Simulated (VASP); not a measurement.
# PrAg under changes of volume

One of the cells (27.545 Å³/atom); the others are scaled copies at fixed shape and fractional positions:

```
Pr Ag
1.0
     3.80503    0.00000    0.00000
     0.00000    3.80503    0.00000
     0.00000    0.00000    3.80503
Pr Ag
1 1
Direct
  0.50000 0.50000 0.50000
  0.00000 0.00000 0.00000
```

| Item | Value |
| --- | --- |
| Program | VASP 6.6.1 |
| Functional | PBE |
| Potentials or basis | VASP PAW PBE potentials, release 64 (Pr, Ag) |
| Cutoff | 520 eV |
| k mesh | 7 × 7 × 7 |
| Occupations | fermi-dirac, width 0.05 eV |
| Spin | collinear spin, ferromagnetic start |
| Starting moments | [2.0, 0.0] μB |

```csv
volume (Å³/atom),energy over the lowest point (meV/atom),pressure (GPa),moment (μB per cell)
25.385,10.74,2.7,2.60
25.925,3.58,1.6,2.60
26.465,0.00,0.6,2.60
27.545,?,?,?
28.085,6.97,-1.8,2.64
28.625,14.22,-2.5,2.65
```

Q: What does the run at 27.545 Å³/atom give?

A: Energy over the lowest point 2.02 meV/atom; pressure -1.1 GPa; moment 2.62 μB per cell.

Worked out: A Birch-Murnaghan fit of order 3 (a polynomial in V^(-2/3)) to the other rows has its minimum at 26.81 Å³/atom with B0 = V·E''(V) = 44 GPa and B' = 4.5. It gives 2.00 meV/atom at 27.545 Å³/atom, against the run's 2.02, and -dE/dV = -1.1 GPa, against -1.1. A parabola through the other rows of the moment, of slope 0.023 μB per Å³/atom there, gives 2.62 μB, against the run's 2.62.

Energies are extrapolated to zero smearing.

Caveats: the magnetic or orbital state may not be the lowest; without U or exact exchange the f levels are misplaced, which can close gaps and shift moments and volumes.

Time and hardware: 6 timed runs behind this (PBE equation of state; inputs of 2 atoms) needed 45 to 56 s of wall time each (median 48 s), on one MPI rank of Intel Xeon Platinum 8559C (Emerald Rapids). Launch command: `mpirun -np 1 vasp_std > vasp.out`. The hosts were shared with other jobs.
